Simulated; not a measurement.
How much do the gradients of ScBiO3 depend on the method?

Cell: a Materials Project structure (computed, not necessarily an observed phase).

Space group Pnma (No. 62); a = 5.9097, b = 8.1041, c = 5.6006 Å.

| site | Wyckoff | site symmetry | x | y | z |
| --- | --- | --- | --- | --- | --- |
| Sc | 4b | -1 | 0.5000 | 0.0000 | 0.0000 |
| Bi | 4c | .m. | 0.0456 | 0.2500 | 0.0106 |
| O9 | 4c | .m. | 0.5371 | 0.7500 | 0.1153 |
| O10 | 8d | 1 | 0.8069 | 0.0577 | 0.1865 |

One atom of each set is listed.

First run. The numbers come from a DFT calculation (PBE, plane waves and PAW, scalar-relativistic, 420 eV cutoff, Γ-centred 4×3×5 k-points, Fermi–Dirac smearing 0.02 eV).

```tsv
site	V_zz (10²¹ V/m²)	η
Sc	-0.40	0.76
Bi	-13.61	0.61
O9	4.17	0.12
O10	-2.45	0.83
```

Second run. The same atoms and settings, except that the functional is r2SCAN and the cutoff is 500 eV.

**Question.** Given the first result, estimate the second.

**Answer.** 

```csv
site,V_zz,η,change of V_zz
Sc,-0.34,0.92,+0.06
Bi,-13.58,0.71,+0.03
O9,4.25,0.14,+0.08
O10,-2.42,0.94,+0.03
```

The largest change of V_zz is on O9, from 4.17 to 4.25. The whole tensor moves most on Bi, by 0.82 along its most changed direction. In per cent, |V_zz| changes by 0 on Bi, -1 to +2 on O (all sites that start above 0.5). Where |V_zz| stays above 0.1, η moves most on Sc, from 0.76 to 0.92.

Spin–orbit coupling is left out, which by the program's warning shifts gradients at and beside heavy atoms such as Bi by some per cent, and by up to a factor of two.
For the second run: At this cell the principal stresses reach 5 GPa in size with r2SCAN, which can matter for small gradients. The largest force is 0.3 eV/Å, so the atoms aren't at the calculated equilibrium and relaxing them would move these values.

Of two timed runs behind this (inputs of 20 atoms), the shorter took 52 s of wall time and the longer 2 min, on one thread of Arm Neoverse V1. Launch command: `dft run input.yaml --threads 1 --pin off --max-ram 2560MiB --backend cpu --events-out ev --progress --plain --runs-dir out`. The hosts were shared, so the times are rough. The program was a development build.
